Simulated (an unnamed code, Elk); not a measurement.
**Core levels of MoS2**

```
Mo S
1.0
     3.16100    0.00000    0.00000
    -1.58050    2.73751    0.00000
     0.00000    0.00000   12.29500
Mo S
2 4
Direct
  0.33333 0.66667 0.25000
  0.66667 0.33333 0.75000
  0.33333 0.66667 0.62750
  0.66667 0.33333 0.12750
  0.33333 0.66667 0.87250
  0.66667 0.33333 0.37250
```

Atom numbers follow the list: Mo1, Mo2, S3, S4, S5, S6.

Conventional cell: a = 3.161 Å, b = 3.161 Å, c = 12.295 Å, α = 90.00°, β = 90.00°, γ = 120.00°. Around Mo (atom 1) lie 6 S at 2.37 Å. S (atom 3) has 3 Mo at 2.37 Å as nearest neighbours.

The cell comes from COD entry 9007660, which wasn't checked; take it as a given geometry.

Theory: Elk 11.2.3 with local patches, DFT, PBE, all-electron APW+lo, Dirac cores, scalar-relativistic bands.

Settings: a Γ-centred 9×9×2 k mesh, Fermi–Dirac smearing of 0.0816 eV, R·Kmax = 7.5 on the mean sphere radius, lmax = 10, no spin polarisation; local orbitals for empty d or f shells were added to the species files; the unnamed code's LAPW agrees with Elk's plain run of this crystal within 0.15 eV in the gap (where the two part, Elk's levels and gaps are left out).

Levels are Kohn–Sham eigenvalues in eV below the valence-band top. Cores are solved by the Dirac equation on point nuclei, without Breit or QED terms; the bands are scalar-relativistic. These are initial-state values: measured binding energies are usually larger (except deep s levels of the heaviest atoms), while splittings and shifts carry over better.

Mo1 (sphere radius 2.22 bohr, 39.39 e inside): 1s 19810.7, 2s 2795.4, 2p1/2 2571.3, 2p3/2 2464.8, 3s 473.74, 3p1/2 388.50, 3p3/2 370.95, 3d3/2 220.33, 3d5/2 217.01

List the core levels of S3.

1s 2400.0, 2s 206.09, 2p1/2 151.71, 2p3/2 150.45.

What are the spin–orbit splittings of the core shells of Mo1?

2p 106.5 eV, 3p 17.6 eV, 3d 3.3 eV.

Shifts from these values (positive: deeper below the valence-band top) under changes of the run:

```
               change  Mo1 1s (eV)  Mo1 3d5/2 (eV)  S3 1s (eV)  S3 2p3/2 (eV)
volume scaled by 0.94        -0.12           -0.08       +0.07          +0.11
volume scaled by 0.98        -0.04           -0.03       +0.02          +0.03
volume scaled by 1.01        +0.02           +0.01       -0.01          -0.02
volume scaled by 1.04        +0.07           +0.05       -0.04          -0.06
volume scaled by 0.96        -0.08           -0.05       +0.05          +0.07
volume scaled by 0.99        -0.02           -0.01       +0.01          +0.02
volume scaled by 1.02        +0.04           +0.03       -0.02          -0.03
volume scaled by 1.06        +0.11           +0.07       -0.05          -0.09
```

Wall times with 6 atoms in the input: unnamed code, 43 s, on 2 threads. The times give a sense of scale. The hosts were shared, and the unnamed code was a development build.
